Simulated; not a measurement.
# From the elastic tensor of ScPt3 at 15 GPa (stress–strain coefficients) to moduli and sound speeds

Theory: DFT PBEsol, scalar-relativistic, plane waves, PAW. Settings: 420 eV plane-wave cutoff, Γ-centred 12×12×12 mesh, Fermi-Dirac smearing of 0.15 eV. No spin polarisation.

Symmetry: Pm-3m, No. 221, cubic system. Conventional cell: a = 3.879 Å, b = 3.879 Å, c = 3.879 Å, α = 90.00°, β = 90.00°, γ = 90.00°. Sc (site symmetry m-3m) is surrounded by 12 Pt at 2.74 Å. Pt (site symmetry 4/mmm) is surrounded by 4 Sc at 2.74 Å and 8 Pt at 2.74 Å.

In a metal, frequencies and elastic constants depend on the k mesh and the smearing, soft modes and shear constants most. Spin–orbit coupling is left out, which can shift energies with elements as heavy as these. Other phases may be more stable at this pressure.

Relaxed-ion constants (GPa, on the Cartesian axes of the calculation):
```
428.5 233.3 233.3   0.0   0.0   0.0
233.3 428.5 233.3   0.0   0.0   0.0
233.3 233.3 428.5   0.0   0.0   0.0
  0.0   0.0   0.0 171.2   0.0   0.0
  0.0   0.0   0.0   0.0 171.2   0.0
  0.0   0.0   0.0   0.0   0.0 171.2
```

Density 17.936 g/cm³; 4 atoms in 58.35 Å³.

The values that follow are for a polycrystal of randomly turned grains, by Hill's mean where one number stands.

With S = C⁻¹: B_V = (C11+C22+C33+2(C12+C13+C23))/9, G_V = (C11+C22+C33−C12−C13−C23+3(C44+C55+C66))/15, 1/B_R = S11+S22+S33+2(S12+S13+S23), 15/G_R = 4(S11+S22+S33−S12−S13−S23)+3(S44+S55+S66); Hill is their mean. Then v_l = √((B+4G/3)/ρ), v_t = √(G/ρ), v_m = [(2/v_t³+1/v_l³)/3]^(−1/3) and Θ = (ħ/k_B)·v_m·(6π²n/V)^(1/3) for n atoms in the volume V; E = 9BG/(3B+G), ν = (3B−2G)/(2(3B+G)) and A^U = 5G_V/G_R + B_V/B_R − 6.

* Bulk modulus, Voigt / Reuss / Hill: 298.3 / 298.3 / 298.3 GPa
* Shear modulus, Voigt / Reuss / Hill: 141.8 / 131.5 / 136.7 GPa
* Young's modulus: 356 GPa
* Poisson ratio: 0.301
* Pugh ratio B/G: 2.18
* Universal anisotropy index: 0.39
* Longitudinal and transverse sound speeds: 5176 and 2760 m/s
* Debye temperature from the mean sound speed: 376 K

Cost: 1 run of about 2.3 core-minutes, on Arm Neoverse V1 (shared hosts).